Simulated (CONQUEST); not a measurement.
The system is TiH2.

```xyz
6
Lattice="3.1930 0.0000 0.0000 0.0000 3.1930 0.0000 0.0000 0.0000 4.2670" Properties=species:S:1:pos:R:3 pbc="T T T"
Ti    0.0000    0.0000    0.0000
Ti    1.5965    1.5965    2.1335
H     0.0000    1.5965    3.2003
H     1.5965    0.0000    1.0668
H     0.0000    1.5965    1.0668
H     1.5965    0.0000    3.2003
```

- Program: CONQUEST 1.3
- Task: single point
- Functional: PBE
- Potentials or basis: PseudoDojo NC PBE, DZP, grid cutoff 150 Ha
- k mesh: 8 × 8 × 6
- Occupations: fermi-dirac, width 0.05 eV
- Spin: no spin polarisation

On this cell: pressure 0.1 GPa; largest force under 0.003 eV/Å; band gap on the k mesh none (metal or under the smearing width).

The same run follows on a disturbed copy (atoms moved at random, drawn with an rms of 0.05 Å):

```
Ti H
1.0
     3.19300    0.00000    0.00000
     0.00000    3.19300    0.00000
     0.00000    0.00000    4.26700
Ti H
2 4
Direct
  0.49166 0.49529 0.50864
  0.99166 0.99529 0.00864
  0.49885 0.00628 0.25903
  0.99885 0.50628 0.75903
  0.00649 0.50131 0.24983
  0.50649 0.00131 0.74983
```

**Question.** What changes?

**Answer.** The energy (extrapolated to zero smearing) moves by +4.3 meV/atom; pressure 0.5 GPa; largest force 0.383 eV/Å; band gap on the k mesh none (metal or under the smearing width).

Forces on the atoms (eV/Å):
```
Ti   0.264  0.237 -0.144
Ti   0.264  0.237 -0.144
H   -0.074 -0.164 -0.054
H   -0.074 -0.164 -0.054
H   -0.191 -0.078  0.198
H   -0.191 -0.078  0.198
```

Stress tensor (GPa, compression positive):
```
-0.63  0.08  0.39
 0.08  1.51  0.31
 0.39  0.31  0.48
```

Caveats: the box holds several primitive cells, so bands are folded and the points are those of the box's own zone; the basis of atomic orbitals isn't converged, which shifts pressures, moduli and gaps.

Time and hardware: of two timed runs behind this (PBE single point), the shorter took 92 s of wall time and the longer 93 s, on one thread of AMD EPYC 9R45 (Zen 5). Launch command: `Conquest`. The hosts were shared with other jobs, which can slow a run.
